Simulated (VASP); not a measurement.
# Li2Se (Fm-3m) in VASP: notebook, part 3 of 3

VASP 6.6.1.

### Step 6. Band structure, AM05

The input, INCAR:

```
SYSTEM = Li2Se
PREC     = Accurate       ! precision mode
ENCUT    = 520            ! plane-wave cutoff, eV
EDIFF    = 1E-6           ! SCF threshold, eV
ISMEAR   = -1             ! smearing method
SIGMA    = 0.05           ! smearing width, eV
LREAL    = .FALSE.        ! projectors in reciprocal space
LASPH    = .TRUE.         ! aspherical terms in the spheres
NELM     = 100            ! most SCF steps
ALGO     = Fast           ! electronic algorithm
ISIF     = 2              ! what is computed and relaxed
LWAVE    = .FALSE.        ! write WAVECAR
LCHARG   = .FALSE.        ! write CHGCAR
GGA      = AM             ! functional
NBANDS   = 13             ! bands
```

The input, KPOINTS:

```
regular mesh
0
G
  8 8 8
  0 0 0
```

The input, POSCAR:

```
Li2Se
1.0
    0.0000000000      3.0025000000      3.0025000000
    3.0025000000      0.0000000000      3.0025000000
    3.0025000000      3.0025000000      0.0000000000
Se Li
1 2
Direct
    0.0000000000      0.0000000000      0.0000000000
    0.7500000000      0.7500000000      0.7500000000
    0.2500000000      0.2500000000      0.2500000000
```

The input, KPOINTS_OPT:

```
path GXWKGLUWLK,UX
15
line-mode
reciprocal
 0.0000000000  0.0000000000  0.0000000000  G
 0.5000000000  0.0000000000  0.5000000000  X

 0.5000000000  0.0000000000  0.5000000000  X
 0.5000000000  0.2500000000  0.7500000000  W

 0.5000000000  0.2500000000  0.7500000000  W
 0.3750000000  0.3750000000  0.7500000000  K

 0.3750000000  0.3750000000  0.7500000000  K
 0.0000000000  0.0000000000  0.0000000000  G

 0.0000000000  0.0000000000  0.0000000000  G
 0.5000000000  0.5000000000  0.5000000000  L

 0.5000000000  0.5000000000  0.5000000000  L
 0.6250000000  0.2500000000  0.6250000000  U

 0.6250000000  0.2500000000  0.6250000000  U
 0.5000000000  0.2500000000  0.7500000000  W

 0.5000000000  0.2500000000  0.7500000000  W
 0.5000000000  0.5000000000  0.5000000000  L

 0.5000000000  0.5000000000  0.5000000000  L
 0.3750000000  0.3750000000  0.7500000000  K

 0.6250000000  0.2500000000  0.6250000000  U
 0.5000000000  0.0000000000  0.5000000000  X
```

Potentials or basis: VASP PAW PBE potentials, release 64 (Se, Li_sv).

Launch:

```bash
> cat potpaw_PBE.64/Se/POTCAR potpaw_PBE.64/Li_sv/POTCAR > POTCAR
> mpirun -np 1 vasp_std > vasp.out
```

OUTCAR:

```text
SYSTEM = Li2Se
   PREC = Accurate
   ENCUT = 520
   EDIFF = 1E-6
   ISMEAR = -1
   LREAL = .FALSE.
   LASPH = .TRUE.
   NELM = 100
   ISIF = 2
   GGA = AM

 ion  position               nearest neighbor table
   1  0.000  0.000  0.000-   2 2.60   3 2.60   2 2.60   2 2.60   2 2.60   3 2.60   3 2.60   3 2.60

   2  0.750  0.750  0.750-   1 2.60   1 2.60   1 2.60   1 2.60
   3  0.250  0.250  0.250-   1 2.60   1 2.60   1 2.60   1 2.60

  LATTYP: Found a face centered cubic cell.
 ALAT       =     6.0050000000

  Lattice vectors:

 A1 = (   0.0000000000,   3.0025000000,   3.0025000000)
 A2 = (   3.0025000000,   0.0000000000,   3.0025000000)
 A3 = (   3.0025000000,   3.0025000000,   0.0000000000)

Analysis of symmetry for initial positions (statically):
=====================================================================
 Subroutine PRICEL returns:
 Original cell was already a primitive cell.

 Routine SETGRP: Setting up the symmetry group for a
 face centered cubic supercell.

 Subroutine GETGRP returns: Found 48 space group operations
 (whereof 48 operations were pure point group operations)
 out of a pool of 48 trial point group operations.

The static configuration has the point symmetry O_h .

Analysis of symmetry for dynamics (positions and initial velocities):
=====================================================================
 Subroutine PRICEL returns:
 Original cell was already a primitive cell.

 Routine SETGRP: Setting up the symmetry group for a
 face centered cubic supercell.

 Subroutine GETGRP returns: Found 48 space group operations
 (whereof 48 operations were pure point group operations)
 out of a pool of 48 trial point group operations.

The dynamic configuration has the point symmetry O_h .

 Subroutine INISYM returns: Found 48 space group operations
 (whereof 48 operations are pure point group operations),
 and found     1 'primitive' translations

----------------------------------------------------------------------------------------

[... 126 lines left out ...]
 RMM-DIIS sequential band-by-band and
  energy-cutoff  :      520.00
  volume of cell :       54.14
 maximum number of plane-waves:      1475
   NGX = 15   NGY = 15   NGZ = 15

 number of electron      12.0000012 magnetization

 Free energy of the ion-electron system (eV)
  ---------------------------------------------------
  ext. energy  EPLUGINS =         0.00000000
  ---------------------------------------------------
  free energy    TOTEN  =       -11.09362672 eV

  energy without entropy =      -11.09362672  energy(sigma->0) =      -11.09362672

 E-fermi :   1.9897     XC(G=0):  -8.2187

 val. band max:        0.9957634994   @ k =   0.0000   0.0000   0.0000
 cond. band min:       3.9409168502   @ k =   0.5000   0.5000   0.0000
 fundamental gap:      2.9451533508
 Fermi energy:         1.9896908588

 k-point     1 :       0.0000    0.0000    0.0000
  band No.  band energies     occupation
      1     -42.8510      2.00000
      2     -42.8248      2.00000
      3     -10.3883      2.00000
      4       0.9958      2.00000
      5       0.9958      2.00000
      6       0.9958      2.00000
      7       4.3690      0.00000
      8       6.6050      0.00000
      9       6.6050      0.00000
     10       6.6050      0.00000
     11      11.5615      0.00000
     12      11.5615      0.00000
     13      11.8854      0.00000
[... 354 lines left out ...]
  band No.  band energies     occupation
      1     -42.8373      2.00000
      2     -42.8373      2.00000
      3      -9.9698      2.00000
      4      -1.6106      2.00000
      5      -0.3068      2.00000
      6       0.0671      2.00000
      7       6.3812      0.00000
      8       6.7476      0.00000
      9       8.6237      0.00000
     10       9.3554      0.00000
     11      10.3648      0.00000
     12      11.6790      0.00000
     13      13.6126      0.00000

 [... further k-points ...]

------------------------ aborting loop because EDIFF is reached ----------------------------------------

  FORCE on cell =-STRESS in cart. coord.  units (eV):
  Direction    XX          YY          ZZ          XY          YZ          ZX
  --------------------------------------------------------------------------------------
  -------------------------------------------------------------------------------------
  Total       -0.1513725     -0.1513725     -0.1513725     -0.0000000     -0.0000000      0.0000000
  in kB       -4.4800065     -4.4800065     -4.4800065     -0.0000000     -0.0000000      0.0000000
  external PRESSURE =      -4.4800065 kB  Pullay stress =       0.0000000 kB

 VOLUME and BASIS-vectors are now :
 -----------------------------------------------------------------------------
  energy-cutoff  :      520.00
  volume of cell :       54.14
      direct lattice vectors                 reciprocal lattice vectors
     0.000000000  3.002500000  3.002500000    -0.166527893  0.166527893  0.166527893
     3.002500000  0.000000000  3.002500000     0.166527893 -0.166527893  0.166527893
     3.002500000  3.002500000  0.000000000     0.166527893  0.166527893 -0.166527893

 POSITION                                       TOTAL-FORCE (eV/Angst)
 -----------------------------------------------------------------------------------
      0.00000      0.00000      0.00000         0.000000      0.000000      0.000000
      4.50375      4.50375      4.50375        -0.000000     -0.000000     -0.000000
      1.50125      1.50125      1.50125         0.000000      0.000000      0.000000
 -----------------------------------------------------------------------------------
    total drift:                                0.000000     -0.000000      0.000000

  FREE ENERGIE OF THE ION-ELECTRON SYSTEM (eV)
  ---------------------------------------------------
  free  energy   TOTEN  =       -11.0936267243 eV

  energy  without entropy=      -11.0936267243  energy(sigma->0) =      -11.09362672
```

OSZICAR:

```text
N       E                     dE             d eps       ncg     rms          rms(c)
DAV:   1     0.417250318964E+02    0.41725E+02   -0.54277E+03   754   0.891E+02
DAV:   2    -0.414663267869E+01   -0.45872E+02   -0.43554E+02   889   0.179E+02
DAV:   3    -0.111695570382E+02   -0.70229E+01   -0.69811E+01  1453   0.433E+01
DAV:   4    -0.112728171277E+02   -0.10326E+00   -0.10322E+00   920   0.842E+00
DAV:   5    -0.112749788540E+02   -0.21617E-02   -0.21616E-02  1227   0.952E-01    0.280E+00
RMM:   6    -0.110940518541E+02    0.18093E+00   -0.15128E-01   903   0.159E+00    0.172E+00
RMM:   7    -0.110832509843E+02    0.10801E-01   -0.11474E-01   981   0.152E+00    0.693E-01
RMM:   8    -0.110921921004E+02   -0.89411E-02   -0.11405E-02  1038   0.770E-01    0.218E-01
RMM:   9    -0.110930961180E+02   -0.90402E-03   -0.56230E-03  1168   0.443E-01    0.899E-02
RMM:  10    -0.110934231957E+02   -0.32708E-03   -0.21943E-03  1162   0.263E-01    0.580E-02
[... 48 further cycles ...]
DAV:   7    -0.565096396560E+04   -0.67932E-05     1233
DAV:   8    -0.565096396567E+04   -0.66190E-07      889
       N       E                     dE             ncg
DAV:   1     0.902321732615E+04   -0.27334E+04      130
DAV:   2     0.880545216505E+04   -0.21777E+03      150
DAV:   3     0.877161854675E+04   -0.33834E+02      260
DAV:   4     0.877097774734E+04   -0.64080E+00      160
DAV:   5     0.877095752931E+04   -0.20218E-01      205
DAV:   6     0.877095744414E+04   -0.85167E-04      170
DAV:   7     0.877095744198E+04   -0.21631E-05      232
DAV:   8     0.877095744197E+04   -0.25811E-08      181
```

Run time: 30 s. Hardware: 1 thread of Intel Xeon 6975P-C (Granite Rapids), shared host; peak memory 0.19 GiB.

Results:

| Quantity | Value |
| --- | --- |
| Free energy | -11.0936 eV |
| Band gap on the k mesh | 2.95 eV, indirect (least direct gap 3.37 eV) |
| Band gap along the path | 2.95 eV, indirect (least direct gap 3.37 eV) |

Levels at the corners of the path, in eV from the valence-band top:
```tsv
point	band 4	band 5	band 6	band 7	band 8	band 9
Γ	0.00	0.00	0.00	3.37	5.61	5.61
X	-2.27	-1.44	-1.44	2.95	6.20	10.28
X	-2.27	-1.44	-1.44	2.95	6.20	10.28
W	-1.89	-1.89	-1.76	5.12	6.35	8.05
W	-1.89	-1.89	-1.76	5.12	6.35	8.05
K	-2.09	-2.05	-1.17	4.08	7.26	8.42
K	-2.09	-2.05	-1.17	4.08	7.26	8.42
Γ	0.00	0.00	0.00	3.37	5.61	5.61
Γ	0.00	0.00	0.00	3.37	5.61	5.61
L	-2.90	-0.53	-0.53	5.12	5.94	5.94
L	-2.90	-0.53	-0.53	5.12	5.94	5.94
U	-2.09	-2.05	-1.17	4.08	7.26	8.42
U	-2.09	-2.05	-1.17	4.08	7.26	8.42
W	-1.89	-1.89	-1.76	5.12	6.35	8.05
W	-1.89	-1.89	-1.76	5.12	6.35	8.05
L	-2.90	-0.53	-0.53	5.12	5.94	5.94
L	-2.90	-0.53	-0.53	5.12	5.94	5.94
K	-2.09	-2.05	-1.17	4.08	7.26	8.42
U	-2.09	-2.05	-1.17	4.08	7.26	8.42
X	-2.27	-1.44	-1.44	2.95	6.20	10.28
```

Caveat: the cutoff is under 1.25 times the usual one of these potentials, so pressure, stress and relaxed cells hold a basis-set (Pulay) error; the PAW data sets were made with another functional, which shifts forces and pressure a little. AM05 gaps usually lie below the measured ones, often by a third to a half.

### Step 7. For comparison

An earlier run on the cell as given: functional PBE; potentials or basis VASP PAW PBE potentials, release 64 (Se, Li_sv); cutoff 520 eV; k mesh 8 × 8 × 8; occupations fermi-dirac, width 0.05 eV; no spin polarisation.

- Band gap on the k mesh: 2.97 eV, indirect (least direct gap 3.39 eV)

### Step 8. Summary

| task | level | spin | k mesh | grid for exact exchange (PRECFOCK) | exchange at q = 0 | mesh quality | gap on the mesh (eV) |
| --- | --- | --- | --- | --- | --- | --- | --- |
| band structure | SCAN | SOC, no magnetisation | 6 × 6 × 6 | - | - | not flagged | - |
| band structure | rSCAN | off | 8 × 8 × 8 | - | - | not flagged | 3.43 |
| Born charges and dielectric tensor | PBEsol | off | 8 × 8 × 8 | - | - | not flagged | 2.83 |
| band structure | PBE0 | off | 4 × 4 × 4 | Fast | truncated | coarse | 4.52 |
| band structure | AM05 | off | 8 × 8 × 8 | - | - | not flagged | 2.95 |
| single point | PBE | off | 8 × 8 × 8 | - | - | not flagged | 2.97 |

Alike in all rows: potentials or basis VASP PAW PBE potentials, release 64 (Se, Li_sv); cell as given; cutoff (eV) 520; smearing fermi-dirac 0.05 eV.

Caveats: some runs use coarse meshes; the cutoff is under 1.25 times the usual one of these potentials, so pressure, stress and relaxed cells hold a basis-set (Pulay) error; the PAW data sets were made with another functional, which shifts forces and pressure a little (some runs).

Absolute energies hang on the potentials; compare differences alone.
